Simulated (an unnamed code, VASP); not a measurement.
# MnH2O2 (Pyrochroite): VASP beside the unnamed code

```
Mn O H
1.0
     3.22819    0.00000    0.00000
    -1.61409    2.79569    0.00000
     0.00000    0.00000    4.44993
Mn O H
1 2 2
Direct
  0.00000 0.00000 0.00000
  0.66667 0.33333 0.77400
  0.33333 0.66667 0.22600
  0.66667 0.33333 0.55400
  0.33333 0.66667 0.44600
```

Change from the starting cell: volume scaled by 0.98.

Alike in both runs: task single point; functional PBE; k mesh 9 × 9 × 6; occupations fermi-dirac, width 0.05 eV; collinear spin, ferromagnetic start.

|  | VASP | unnamed code |
| --- | --- | --- |
| version | VASP 6.6.1 | unnamed code |
| potentials or method | VASP PAW PBE potentials, release 64 (Mn_pv, O, H) | unnamed-code PAW |
| plane-wave cutoff (eV) | 520 | 420 |
| valence electrons in the cell | 27 | 29 |

```tsv
	VASP	unnamed code	unnamed code less VASP
gap on the k mesh at the Fermi level (eV)	0.29	0.28	-0.007
least direct gap on the mesh (eV)	0.47	0.46	-0.008
pressure (GPa)	14.7	14.4	-0.26
largest component of the traceless stress (GPa)	2.46	3.04	+0.574
rms of the force components (eV/Å)	0.420	0.448	+0.0280
net moment per atom (μB)	1.00	1.00	0.000
size of the moment on the site where the two differ most (μB)	4.48	4.09	-0.383
```

Site moments also hang on the region over which each program counts them. Atom by atom the forces differ by 0.046 eV/Å (rms over components). The two sets of potentials don't hold the same shells in valence.

Caveats: a cell with one magnetic atom can't hold antiferromagnetic order, which such compounds often take; forces of over 1 eV/Å show positions far from the minimum, so gaps and moduli don't describe the material at rest; an odd mesh through Γ misses points on the zone boundary, where band edges often lie (VASP); odd divisions of the mesh miss points on the zone boundary, where band edges often lie, so the gap on the mesh can be too wide (unnamed code); the pressure holds a Pulay correction of +0.8 GPa for the finite cutoff (unnamed code).

Time and hardware:

- unnamed code: 7.8 s of wall time on 2 threads of an Intel Xeon at 2.7 GHz, started by `dft run input.yaml --threads 2 --pin off --max-ram 5120MiB --backend cpu --events-out ev --progress --plain --runs-dir out`.

Each run was timed once on a host shared with other jobs, which can slow it. A run may also have computed things that aren't shown. The unnamed code was a development build. These times show the scale of the cost.
